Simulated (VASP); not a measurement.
## SrFeO3 under changes of volume

One of the cells (10.421 Å³/atom); the others are scaled copies at fixed shape and fractional positions:

```
Sr Fe O
1.0
     3.73506    0.00000    0.00000
     0.00000    3.73506    0.00000
     0.00000    0.00000    3.73506
Sr Fe O
1 1 3
Direct
  0.00000 0.00000 0.00000
  0.50000 0.50000 0.50000
  0.50000 0.50000 0.00000
  0.50000 0.00000 0.50000
  0.00000 0.50000 0.50000
```

The cell is a database's computed one.

| Quantity | Value |
| --- | --- |
| Program | VASP 6.6.1 |
| Functional | LDA |
| Potentials or basis | VASP PAW LDA potentials, release 64 (Sr_sv, Fe, O) |
| Cutoff | 520 eV |
| k mesh | 6 × 6 × 6 |
| Occupations | fermi-dirac, width 0.05 eV |
| Spin | collinear spin, ferromagnetic start |
| Starting moments | [0.0, 3.0, 0.0, 0.0, 0.0] μB |

| volume (Å³/atom) | energy over the lowest point (meV/atom) | pressure (GPa) | moment (μB per cell) |
| --- | --- | --- | --- |
| 10.004 | ? | ? | ? |
| 10.213 | 3.46 | 4.7 | 2.90 |
| 10.421 | 0.00 | 0.3 | 2.91 |
| 10.630 | 2.00 | -3.7 | 2.91 |
| 10.838 | 8.84 | -7.2 | 2.92 |

Q: What does the run at 10.004 Å³/atom give?

A: Energy over the lowest point 13.05 meV/atom; pressure 9.6 GPa; moment 2.90 μB per cell.

Worked out: A Birch-Murnaghan fit of order 2 (a polynomial in V^(-2/3)) to the other rows has its minimum at 10.45 Å³/atom with B0 = V·E''(V) = 206 GPa. It gives 12.92 meV/atom at 10.004 Å³/atom, against the run's 13.05, and -dE/dV = 9.7 GPa, against 9.6. A straight line through the other rows of the moment, of slope 0.0288 μB per Å³/atom, extrapolates to 2.89 μB, against the run's 2.90.

Energies are extrapolated to zero smearing.

Caveats: a cell with one magnetic atom can't hold antiferromagnetic order, which such compounds often take.

Time and hardware: 5 timed runs behind this (LDA equation of state; inputs of 5 atoms) took 14 to 16 s of wall time each (median 15 s), on 2 MPI ranks of Intel Xeon Platinum 8488C (Sapphire Rapids). Launch command: `mpirun -np 2 vasp_std > vasp.out`. The hosts were shared with other jobs.
